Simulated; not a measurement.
An input (plane waves, PAW) for CaSi2 that has something wrong with it:

```yaml
crystal:
  lattice:
    - [3.893280737693, -2.886748435196e-11, 0.0]
    - [-1.946640368821, 3.371680022921, 0.0]
    - [0.0, 0.0, 4.932932417]
  atoms:
    - { symbol: CAx, position: [0.0, 0.0, 0.0] }
    - { symbol: Si, position: [0.3333333333333, 0.6666666666667, 0.4141011527] }
    - { symbol: Si, position: [0.6666666666667, 0.3333333333333, 0.5858988473] }
basis:
  ecutwfc: 420
  ecutrho_ratio: 4
kpoints:
  mp_grid: { grid: [10, 10, 8] }
hamiltonian:
  xc: pbe
scf:
  occupations: { method: gaussian, width: 0.05 }
  max_iter: 75
output:
  forces: true
  stress: true
```

Launched as:
```sh
dft run input.yaml --threads 4 --pin off --max-ram 7168MiB --backend cpu --events-out ev --progress --plain --runs-dir out
```

Question: What is wrong with it?

Answer: An unknown element. Against the sound input: crystal.atoms[0].symbol: "Ca" → "CAx" (the cap on iterations is only a precaution).

What the program printed:

```
Error: YAML parse error: error: line 7 column 17: `CAx` is not an element symbol (H … Og, case-exact)
```

The input was refused before any iteration. Run time: 0.02 s on 4 threads of Arm Neoverse V2, on a shared host, peak memory 0.02 GiB. The run before the change (PBE, 420 eV, 10×10×8 mesh) gave:

```tsv
run	P (GPa)	gap on the mesh (eV)	cell moment (μB)	largest force component (eV/Å)
sound	0.0	metal	–	0.000
```

The chain of runs began from a cell as deposited in COD, expanded in volume. The relaxation kept the space group but changed the cell's proportions, one axis by 4 % at equal volume, so the results may not describe the measured structure. The database's entry of this formula in the relaxed cell's space group, P-3m1, has axes of 3.850 × 3.850 × 5.200 Å and 22.25 Å³/atom (1990), the relaxed one 3.893 × 3.893 × 4.933 Å and 21.58.
